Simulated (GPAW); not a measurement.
Runs of GPAW 26.7.0 on Cl. Symmetry: Cmce, No. 64, orthorhombic system. Conventional cell: a = 6.290 Å, b = 4.500 Å, c = 8.210 Å, α = 90.00°, β = 90.00°, γ = 90.00°. Cl (site symmetry m) is surrounded by 1 Cl at 2.02 Å. 

```tsv
task	level	potentials or basis	cell	k mesh	optimizer	fmax	max steps	band path	band points	gap on the mesh (eV)	pressure (GPa)	relaxed volume (Å³/atom)	largest force (eV/Å)
single point	PBE	GPAW PAW data sets (gpaw-data 1.2.1), pw	as given	7 × 7 × 4	-	-	-	-	-	2.49	0.7	-	0.14
relaxation of cell and atoms	PBE+D3(BJ)	GPAW PAW data sets (gpaw-data 1.2.1), pw	relaxed	5 × 5 × 3	BFGS	0.05 eV/Å	40	-	-	2.39	0.1	26.27	0.02
single point	TB-mBJ	GPAW PAW data sets for LDA (gpaw-data 1.2.1), pw	as given	5 × 5 × 3	-	-	-	-	-	(c)	-	-	-
band structure	PBE	GPAW PAW data sets (gpaw-data 1.2.1), pw	as given	5 × 5 × 3	-	-	-	GXSRAZGYX1A1TY,ZT	60	2.49	0.7	-	0.14
band structure	r2SCAN	GPAW PAW data sets (gpaw-data 1.2.1), pw	as given	5 × 5 × 3	-	-	-	GXSRAZGYX1A1TY,ZT	60	2.87	(b)	-	0.14
relaxation of cell and atoms	RPBE+D4	the program's PAW data sets (release 1.2.1) made for this functional, pw	relaxed	5 × 5 × 3	BFGS	0.02 eV/Å	40	-	-	2.36	0.0	(a)	0.01
band structure	PW91	PAW data sets generated in the run's folder for this functional, pw	as given	5 × 5 × 3	-	-	-	GXSRAZGYX1A1TY,ZT	60	2.49	0.7	-	0.17
```

Alike in all rows: no spin polarisation; cutoff (eV) 600; smearing fermi-dirac 0.05 eV.

**Question.** Estimate the missing entries.

**Answer.** (a) 27.44; (b) -0.7; (c) 3.82.

Caveats: an odd mesh through Γ misses points on the zone boundary, where band edges often lie (some runs); the real-space grid changes only in steps as the cell moves (some runs); the PAW data sets were made with another functional, which shifts forces and pressure a little (some runs); a model potential gives levels but no total energy (some runs).

Not every run made on this cell is shown here.

Wall times with 4 atoms in the input: PBE single point, 73 s; PBE band structure, 90 s; PW91 band structure, 2.3 min; TB-mBJ single point, 2.6 min; PBE+D3(BJ) cell relaxation, 5.4 min; r2SCAN band structure, 7.1 min; RPBE+D4 cell relaxation, 12 min. They ran on one thread of various Arm Neoverse and Intel Xeon processors. Each time covers all that its run computed. The hosts were shared with other jobs.
